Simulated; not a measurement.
## LiGa: what symmetry allows forces and stress to be

```yaml
crystal:
  lattice:
    - [0.01376, 3.15745, 3.14357]
    - [3.15745, 0.01376, 3.14357]
    - [3.20538, 3.20538, -0.03418]
  atoms:
    - { symbol: Li, position: [0.01092, 0.01092, 0.98051] }
    - { symbol: Li, position: [0.24810, 0.24810, 0.20147] }
    - { symbol: Ga, position: [0.49340, 0.49340, 0.53986] }
    - { symbol: Ga, position: [0.74758, 0.74758, 0.77816] }
```

These are results of DFT PBE, scalar-relativistic, plane waves, PAW, not measurements.

Plane waves to 420 eV, a k mesh through Γ of 10×10×10 on the computed 4-atom cell and Gaussian smearing (0.10 eV); no spin polarisation.

This distorted cell has space group Cm, with 2 operations.

Task: Without a calculation: in which directions can each atom feel a force?

Result: A force must be left unchanged by every operation that keeps its atom in place, so it lies in the space that those operations leave fixed. Atoms that the group maps onto each other feel forces of one size.
```tsv
atom	site symmetry	operations at the site	equivalent to atom	allowed force (Cartesian)
Li1	m	2	1	in the plane normal to (-0.71, 0.71, 0.00)
Li2	m	2	2	in the plane normal to (-0.71, 0.71, 0.00)
Ga3	m	2	3	in the plane normal to (-0.71, 0.71, 0.00)
Ga4	m	2	4	in the plane normal to (-0.71, 0.71, 0.00)
```

That leaves 8 independent force components of 12, tied by 2 conditions that the forces sum to zero, so 6 remain. A relaxation in this cell that keeps the symmetry moves the atoms in these directions alone.

Task: And the stress tensor?

Result: It must be invariant under the point group, which leaves 4 independent components: xx = yy, yz = xz.

Task: Do the computed values obey this?

Result: Yes. Forces (eV/Å):
```
Li1 -0.036 -0.036 -0.159
Li2  0.468  0.468 -0.141
Ga3 -0.372 -0.372  0.365
Ga4 -0.060 -0.060 -0.065
```

Stress (GPa, compression positive, xx yy zz yz xz xy): -0.69 -0.69 -0.87 0.08 0.08 0.63. The program imposes the same operations on density, forces and stress, so this confirms the analysis and is no independent test of the calculation.

Time and hardware: the PBE single point behind this (4 atoms in its input) needed 12 s on one thread (processor not recorded). The command was `dft run input.yaml --threads 1 --pin off --max-ram 1331MiB --backend cpu --events-out ev --progress --plain --runs-dir out`. The program was a development build.
